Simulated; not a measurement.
**27Al fingerprints of the forms of LiAlSiO₄**

Computed with an electronic-structure code: DFT, r2SCAN, plane waves and PAW, scalar-relativistic, 500 eV cutoff. Q(27Al) = 146.6 mb, I = 5/2. The cells come from the COD and the Materials Project (computed, not necessarily observed phases), with the atoms as given or relaxed (PBE, cell held). Calculated pressures reach 4 GPa in size and forces 0.3 eV/Å in them. Spin–orbit coupling is left out.

(1) Rank the structures by their largest 27Al |C_Q|, smallest first.
A.
LiAlSiO4
```cif
data_LiAlSiO4
_symmetry_space_group_name_H-M 'P2'
_symmetry_Int_Tables_number 3
_cell_length_a 5.2902
_cell_length_b 11.3220
_cell_length_c 5.3001
_cell_angle_alpha 90.000
_cell_angle_beta 119.825
_cell_angle_gamma 90.000
loop_
_atom_site_label
_atom_site_type_symbol
_atom_site_symmetry_multiplicity
_atom_site_Wyckoff_symbol
_atom_site_fract_x
_atom_site_fract_y
_atom_site_fract_z
Li1 Li 1 a 0.0000 0.3356 0.0000
Li2 Li 1 a 0.0000 0.8038 0.0000
Li3 Li 1 a 0.0000 0.0283 0.0000
Al4 Al 1 d 0.5000 0.3374 0.5000
Al5 Al 1 d 0.5000 0.8324 0.5000
Al6 Al 1 c 0.5000 0.9973 0.0000
Si7 Si 1 c 0.5000 0.4998 0.0000
Si8 Si 1 b 0.0000 0.1703 0.5000
Si9 Si 1 b 0.0000 0.6627 0.5000
O10 O 2 e 0.1970 0.0872 0.7824
O11 O 2 e 0.2234 0.5814 0.7769
O12 O 2 e 0.1846 0.2537 0.3958
O13 O 2 e 0.1869 0.7440 0.3992
O14 O 2 e 0.6149 0.4180 0.8230
O15 O 2 e 0.6477 0.9152 0.8236
```
B.
LiAlSiO4
Space group R3:H (No. 146); a = 13.5320, c = 9.0440 Å, γ = 120.00°.

```
site  Wyckoff  site symmetry       x       y       z
 Li1       9b              1  0.9832  0.1894  0.2494
 Li4       9b              1  0.0206  0.8104  0.7523
 Al7       9b              1  0.1368  0.4519  0.5842
Al10       9b              1  0.7916  0.9884  0.4175
Si13       9b              1  0.8629  0.5461  0.4168
Si16       9b              1  0.2086  0.0110  0.5834
 O19       9b              1  0.9144  0.1233  0.4415
 O22       9b              1  0.0977  0.8820  0.5673
 O25       9b              1  0.9321  0.1325  0.7407
 O28       9b              1  0.0675  0.8672  0.2435
 O31       9b              1  0.2302  0.7792  0.7324
 O34       9b              1  0.7620  0.2141  0.2778
 O37       9b              1  0.0023  0.3250  0.5841
 O40       9b              1  0.9883  0.6628  0.4164
```

Answers

(1) B (2.84 MHz), A (6.83 MHz).

Of two timed runs behind this (inputs of 21 to 42 atoms), the shorter took 2.4 min of wall time and the longer 5.3 min, on one thread of Arm Neoverse V2. Launch command of the longer: `dft run input.yaml --threads 1 --pin off --max-ram 3072MiB --backend cpu --events-out ev --progress --plain --runs-dir out`. The hosts were shared with other jobs. The program was a development build.
